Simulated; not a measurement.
# In (I4/mmm): notebook

Runs on In. Level: LDA. Tasks: single point, equation of state.

Everything below comes from runs of the program. Logs are shortened: lines on timing, memory, paths and dates and some standing lists are left out, and cuts for length are marked.

### Step 1. The structure

The structure is tetragonal, space group I4/mmm (No. 139). Conventional cell: a = 3.251 Å, b = 3.251 Å, c = 4.947 Å, α = 90.00°, β = 90.00°, γ = 90.00°. In (site symmetry 4/mmm) has 12 In at 3.25 to 3.38 Å as nearest neighbours.

### Step 2. Single point, LDA, 24.57 Å³/atom (volume scaled by 0.94)

input.yaml

```yaml
crystal:
  lattice:
    - [-1.5922878321, 1.5922878321, 2.4232021571]
    - [1.5922878321, -1.5922878321, 2.4232021571]
    - [1.5922878321, 1.5922878321, -2.4232021571]
  atoms:
    - { symbol: In, position: [0.0, 0.0, 0.0] }
hamiltonian:
  xc: lda
  pseudopotentials: { kind: paw }
kpoints:
  mp_grid: { grid: [11, 11, 11] }
scf:
  occupations: { method: fermi_dirac, width: 0.05 }
output:
  forces: true
  stress: true
  eigenvalues: true
```

Potentials or basis: built-in PAW.

Run with:

```
$ dft run input.yaml --threads 2 --pin off --max-ram 5632MiB --backend cpu --events-out ev --progress --plain --runs-dir out
```

Log:

```text
Warning: RAYON_NUM_THREADS=2 ignored (pool sized by the plan → 2); use --threads N
Engine: dft, x86_64-unknown-linux-gnu
Pseudopotentials: kind: paw
Pseudopotential: In, paw, valence charge 13, recommended cutoff 420 eV (normal), In.paw
Functional definition: SPW92
  exchange = slater_x
  correlation = pw_c
Crystal: 1 atoms, lattice volume = 24.575 Å³
Basis set: ecut = 420 eV, 493 PW (Γ)
Bands: 11, of which v1, the nominal top of the filled ones, is band 7 counted from 1 (6 counted from 0)
Symmetry: 16 space group operations
Space group: I4/mmm (ITA 139), of the structure as read, at distance tolerance 2.9e-5 Å
k-points: 126 of 1331
Non-local potential: In, projectors of the file, l = 0: 2, l = 1: 2, l = 2: 2, l = 3: 2
PAW form: soft (Blöchl's): semilocal exchange-correlation on the pseudo side does not see the compensation charge
PAW frozen core: In, regenerated for the run's functional, and the local potential with it (the file was generated under x = pbe(κ = 0.804, μ = 0.2195149727645171), c = pbe(β = 0.06672455060314922))
PAW one-centre angular grid: In, 590 points (default); XC on 64 Gauss nodes
Initial density: superposition of atomic densities (neutral atoms: chi_scale 0, normalization atom), corrected by the library's trained network
Initial wavefunctions: pseudopotential atomic-orbital guess
Functional: x = slater, c = lda
SCF iter   1: F=—  HF=-5457.166242 eV  |F-HF|=—  |Δ(HF+E_count)|=         —  Δρ=7.63e-3  dr2=7.91e-3  ethr=1.77e-3  ⟨swp⟩=5.4  Hψ=8372  notcnv=0
preconditioner: auto → none  [metal: Δε(μ)=0.083 eV  Ē_g=19.944 eV  σ=0.050 eV  W_gap=0.38  n_scr=8 (ndim 8)  ℏωp=27.0 eV  f_vac=0.000  D(μ)=0.41/eV (n_scr^D=0)  sad-step TF]
SCF iter   2: F=—  HF=-5457.162766 eV  |F-HF|=—  |Δ(HF+E_count)|=   3.48e-3  Δρ=3.26e-3  dr2=1.40e-3  ethr=6.08e-5  ⟨swp⟩=2.9  Hψ=3289  notcnv=0  defer=28
SCF iter   3: F=—  HF=-5457.162265 eV  |F-HF|=—  |Δ(HF+E_count)|=   5.02e-4  Δρ=2.54e-4  dr2=1.01e-5  ethr=1.08e-5  ⟨swp⟩=2.0  Hψ=1974  notcnv=0  defer=28
SCF iter   4: F=—  HF=-5457.162265 eV  |F-HF|=—  |Δ(HF+E_count)|=   6.99e-7  Δρ=1.41e-4  dr2=3.55e-6  ethr=7.74e-8  ⟨swp⟩=2.0  Hψ=2156  notcnv=0  defer=28
SCF iter   5: F=—  HF=-5457.162264 eV  |F-HF|=—  |Δ(HF+E_count)|=   1.71e-6  Δρ=2.50e-5  dr2=1.22e-7  ethr=2.73e-8  ⟨swp⟩=2.3  Hψ=2134  notcnv=0  defer=28
SCF iter   6: F=-5457.162264 eV  HF=-5457.162264 eV  |F-HF|=5.29e-10  |Δ(HF+E_count)|=   6.44e-8  Δρ=1.45e-6  dr2=4.90e-10  ethr=7.69e-10  ⟨swp⟩=5.8  Hψ=6302  notcnv=0
SCF 1 converged in 6 iterations: F = -5457.162264 eV  dr2 = 4.90e-10
SCF converged after 6 iterations
Free energy (F): -5457.162264 eV
Harris-Foulkes:  -5457.162264 eV  (|F-HF|=5.29e-10)
Internal energy: -5457.158730 eV  (E = F + TS)
E sigma→0 (E₀):  -5457.160497 eV
Entropy (-TS):   -0.003533 eV (-3.533 meV/atom)
Fermi energy:    10.819682 eV
--- Per-component energies (eV) ---
  E_band       = -16.515820
  E_kinetic    = 242.830613
  E_local      = -1039.821999  (includes V_loc(G=0)·N_el)
  E_nonlocal   = 369.207815
  E_hartree    = 406.284169
  E_xc         = -214.525168
  E_vxc        = -102.185697  (∫ρ·V_xc dr)
  E_paw        = -4012.778526  (= ΣΔE_a)
  E_vpaw       = -299.115796  (= ΣTr[D̂ρ^β])
  E_aug_tail   = 0.000025  (compensation charges beyond the density's cutoff)
  E_ewald      = -1208.640197
  E_core_change = 0.284536  (= ΣΔE_core)
  E_smearing   = -0.003533  (= −TS)
  E_closure    = 0.000000  (closes the sum)
  Σ components = -5457.162264   (vs F -5457.162264, Δ=0.00e0)
--- Forces (eV/Å), atoms counted from 1 ---
  atom   1  In    -0.00000000     0.00000000     0.00000000
  max |Σ_I F_I| component: 3.94e-31 eV/Å
--- Stress (GPa, compression-positive) ---
        0.245508       0.000000       0.000000
        0.000000       0.245508       0.000000
        0.000000      -0.000000      -0.256751
  P = ⅓ Tr σ = 0.0781 GPa (0.781 kbar)
--- Band table (eV; the first three rows and the last of 126) ---
  k-point 0: bands = ["-3.9028", "-3.7758", "-3.7758", "-3.6758", "-3.5540", "0.7709", "21.7762", "21.7762", "21.9676", "22.6095", "25.3657"]
  k-point 1: bands = ["-3.8612", "-3.7990", "-3.7506", "-3.6662", "-3.5713", "1.0367", "20.3604", "20.5504", "20.9286", "21.7085", "26.6518"]
  k-point 2: bands = ["-3.8611", "-3.7462", "-3.6876", "-3.6810", "-3.5797", "1.8440", "18.2592", "18.5003", "19.3372", "20.4579", "22.6995"]
  k-point 125: bands = ["-4.0903", "-3.9567", "-3.4458", "-3.4196", "-3.3989", "7.9271", "8.0680", "14.2747", "15.8006", "19.4888", "20.9855"]
```

Wall time 0.5 s (2 threads of AMD EPYC 9R45 (Zen 5), shared host); peak memory 0.34 GiB.

What came out:

```yaml
Free_energy: -5457.1623 eV
Pressure: 0.1 GPa
Band_gap_on_the_k_mesh: none (metal or under the smearing width)
```

Caveat: the PAW data sets come from PBE, with cores solved anew for the run's functional, which leaves a small shift of forces and pressure.

### Step 3. Single point, LDA, 25.10 Å³/atom (volume scaled by 0.96)

input.yaml: that of step 2 with these lines changed.

```diff
@@ -2,5 +2,5 @@
   lattice:
-    - [-1.5922878321, 1.5922878321, 2.4232021571]
-    - [1.5922878321, -1.5922878321, 2.4232021571]
-    - [1.5922878321, 1.5922878321, -2.4232021571]
+    - [-1.6035014962, 1.6035014962, 2.4402675233]
+    - [1.6035014962, -1.6035014962, 2.4402675233]
+    - [1.6035014962, 1.6035014962, -2.4402675233]
   atoms:
```

Potentials or basis: built-in PAW.

Run with:

```
$ dft run input.yaml --threads 2 --pin off --max-ram 5632MiB --backend cpu --events-out ev --progress --plain --runs-dir out
```

Wall time 0.51 s (2 threads of AMD EPYC 9R45 (Zen 5), shared host); peak memory 0.33 GiB.

The run converged. Its results:

| Item | Value |
| --- | --- |
| Free energy | -5457.1609 eV |
| Pressure | -0.9 GPa |
| Band gap on the k mesh | none (metal or under the smearing width) |

Caveat: the PAW data sets come from PBE, with cores solved anew for the run's functional, which leaves a small shift of forces and pressure.

### Step 4. Single point, LDA, 25.62 Å³/atom (volume scaled by 0.98)

input.yaml

```yaml
crystal:
  lattice:
    - [-1.6145604767, 1.6145604767, 2.4570974863]
    - [1.6145604767, -1.6145604767, 2.4570974863]
    - [1.6145604767, 1.6145604767, -2.4570974863]
  atoms:
    - { symbol: In, position: [0.0, 0.0, 0.0] }
hamiltonian:
  xc: lda
  pseudopotentials: { kind: paw }
kpoints:
  mp_grid: { grid: [11, 11, 11] }
scf:
  occupations: { method: fermi_dirac, width: 0.05 }
output:
  forces: true
  stress: true
  eigenvalues: true
  write_density: true
  write_potential: true
  elf: true
  volumetric_format: npy
```

Run with:

```
$ dft run input.yaml --threads 2 --pin off --max-ram 5632MiB --backend cpu --events-out ev --progress --plain --runs-dir out
```

Run time: 0.6 s. Hardware: 2 threads of AMD EPYC 9R45 (Zen 5), shared host; peak memory 0.36 GiB.

It converged, with:

| Property | Result |
| --- | --- |
| Free energy | -5457.1565 eV |
| Pressure | -1.8 GPa |
| Band gap on the k mesh | none (metal or under the smearing width) |

Caveat: the PAW data sets come from PBE, with cores solved anew for the run's functional, which leaves a small shift of forces and pressure.

### Step 5. Single point, LDA, 26.14 Å³/atom

input.yaml

```yaml
crystal:
  lattice:
    - [-1.62547, 1.62547, 2.4737]
    - [1.62547, -1.62547, 2.4737]
    - [1.62547, 1.62547, -2.4737]
  atoms:
    - { symbol: In, position: [0.0, 0.0, 0.0] }
hamiltonian:
  xc: lda
  pseudopotentials: { kind: paw }
kpoints:
  mp_grid: { grid: [11, 11, 11] }
scf:
  occupations: { method: fermi_dirac, width: 0.05 }
output:
  forces: true
  stress: true
  eigenvalues: true
```

Run with:

```
$ dft run input.yaml --threads 2 --pin off --max-ram 5632MiB --backend cpu --events-out ev --progress --plain --runs-dir out
```

Run time: 0.48 s. Hardware: 2 threads of AMD EPYC 9R45 (Zen 5), shared host; peak memory 0.35 GiB.

The run converged. Its results:

- Free energy: -5457.1494 eV
- Pressure: -2.5 GPa
- Band gap on the k mesh: none (metal or under the smearing width)

Caveat: the PAW data sets come from PBE, with cores solved anew for the run's functional, which leaves a small shift of forces and pressure.

### Step 6. Single point, LDA, 26.67 Å³/atom (volume scaled by 1.02)

input.yaml: that of step 5 with these lines changed.

```diff
@@ -2,5 +2,5 @@
   lattice:
-    - [-1.62547, 1.62547, 2.4737]
-    - [1.62547, -1.62547, 2.4737]
-    - [1.62547, 1.62547, -2.4737]
+    - [-1.6362350157, 1.6362350157, 2.4900825966]
+    - [1.6362350157, -1.6362350157, 2.4900825966]
+    - [1.6362350157, 1.6362350157, -2.4900825966]
   atoms:
```

Potentials or basis: built-in PAW.

Run with:

```
$ dft run input.yaml --threads 2 --pin off --max-ram 5632MiB --backend cpu --events-out ev --progress --plain --runs-dir out
```

Run time: 0.51 s. Hardware: 2 threads of AMD EPYC 9R45 (Zen 5), shared host; peak memory 0.34 GiB.

Results (log left out):

```yaml
Free_energy: -5457.1400 eV
Pressure: -3.2 GPa
Band_gap_on_the_k_mesh: none (metal or under the smearing width)
```

Caveat: the PAW data sets come from PBE, with cores solved anew for the run's functional, which leaves a small shift of forces and pressure.

### Step 7. Single point, LDA, 27.19 Å³/atom (volume scaled by 1.04)

input.yaml

```yaml
crystal:
  lattice:
    - [-1.6468602161, 1.6468602161, 2.5062524172]
    - [1.6468602161, -1.6468602161, 2.5062524172]
    - [1.6468602161, 1.6468602161, -2.5062524172]
  atoms:
    - { symbol: In, position: [0.0, 0.0, 0.0] }
hamiltonian:
  xc: lda
  pseudopotentials: { kind: paw }
kpoints:
  mp_grid: { grid: [11, 11, 11] }
scf:
  occupations: { method: fermi_dirac, width: 0.05 }
output:
  forces: true
  stress: true
  eigenvalues: true
  write_density: true
  write_potential: true
  elf: true
  volumetric_format: npy
```

Run with:

```
$ dft run input.yaml --threads 2 --pin off --max-ram 5632MiB --backend cpu --events-out ev --progress --plain --runs-dir out
```

Run time: 0.63 s. Hardware: 2 threads of AMD EPYC 9R45 (Zen 5), shared host; peak memory 0.36 GiB.

Results (log left out):

| Item | Value |
| --- | --- |
| Free energy | -5457.1286 eV |
| Pressure | -3.8 GPa |
| Band gap on the k mesh | none (metal or under the smearing width) |

Caveat: the PAW data sets come from PBE, with cores solved anew for the run's functional, which leaves a small shift of forces and pressure.

### Step 8. Single point, LDA, 27.71 Å³/atom (volume scaled by 1.06)

input.yaml

```yaml
crystal:
  lattice:
    - [-1.6573500545, 1.6573500545, 2.5222162388]
    - [1.6573500545, -1.6573500545, 2.5222162388]
    - [1.6573500545, 1.6573500545, -2.5222162388]
  atoms:
    - { symbol: In, position: [0.0, 0.0, 0.0] }
hamiltonian:
  xc: lda
  pseudopotentials: { kind: paw }
kpoints:
  mp_grid: { grid: [11, 11, 11] }
scf:
  occupations: { method: fermi_dirac, width: 0.05 }
output:
  forces: true
  stress: true
  eigenvalues: true
```

Run with:

```
$ dft run input.yaml --threads 2 --pin off --max-ram 5632MiB --backend cpu --events-out ev --progress --plain --runs-dir out
```

Run time: 0.48 s. Hardware: 2 threads of AMD EPYC 9R45 (Zen 5), shared host; peak memory 0.35 GiB.

The run converged. Its results:

```
Free energy            : -5457.1154 eV
Pressure               : -4.3 GPa
Band gap on the k mesh : none (metal or under the smearing width)
```

Caveat: the PAW data sets come from PBE, with cores solved anew for the run's functional, which leaves a small shift of forces and pressure.

### Step 9. Equation of state, LDA

Potentials or basis: built-in PAW.

No new run: the results of the series are fitted here.

Results:

```
Equilibrium volume                        : 24.61 Å³/atom (rough: see the caveat)
Bulk modulus at fixed shape and positions : 49 GPa (rough)
```

Energy against volume, from the lowest point:
```
volume (Å³/atom)  energy (meV/atom)
          24.575               0.00
          25.098               1.39
          25.621               5.80
          26.144              12.86
          26.666              22.24
          27.189              33.66
          27.712              46.87
```

Caveat: the minimum lies near or beyond the end of the volumes run; the cell was scaled at fixed shape and fractional positions, which overstates the stiffness of a crystal with free parameters, most of all of layers and chains.
